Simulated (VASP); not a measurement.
The system is CaCd.

```
Cd Ca
1.0
     3.80926    0.00000    0.00000
     0.00000    3.80926    0.00000
     0.00000    0.00000    3.80926
Cd Ca
1 1
Cartesian
  1.9046 1.9046 1.9046
  0.0000 0.0000 0.0000
```

The cell comes from a database or a generator and needn't be the stable form of this composition.

| Quantity | Value |
| --- | --- |
| Program | VASP 6.6.1 |
| Task | single point |
| Functional | PBE |
| Potentials or basis | VASP PAW PBE potentials, release 64 (Cd, Ca_sv) |
| Cutoff | 520 eV |
| k mesh | 7 × 7 × 7 |
| Occupations | fermi-dirac, width 0.05 eV |
| Spin | no spin polarisation |

On this cell: pressure 1.1 GPa; largest force zero by symmetry; band gap on the k mesh none (metal or under the smearing width).

The same run follows on a disturbed copy (atoms moved at random, drawn with an rms of 0.05 Å):

```
CELL_PARAMETERS angstrom
3.80926 0.00000 0.00000
0.00000 3.80926 0.00000
0.00000 0.00000 3.80926
ATOMIC_POSITIONS crystal
Cd 0.49204 0.49738 0.49837
Ca 0.99264 0.01203 0.99963
```

**Question.** What does the disturbed cell give?

**Answer.** The energy (extrapolated to zero smearing) moves by +1.8 meV/atom; pressure 1.2 GPa; largest force 0.131 eV/Å; band gap on the k mesh none (metal or under the smearing width).

Forces on the atoms (eV/Å):
```
Cd   0.005  0.131  0.011
Ca  -0.005 -0.131 -0.011
```

Of two timed runs behind this (PBE single point; inputs of 2 atoms), the shorter took 16 s of wall time and the longer 2.4 min, on one MPI rank of Intel Xeon Platinum 8375C (Ice Lake). Launch command: `mpirun -np 1 vasp_std > vasp.out`. The hosts were shared with other jobs, which can slow a run.
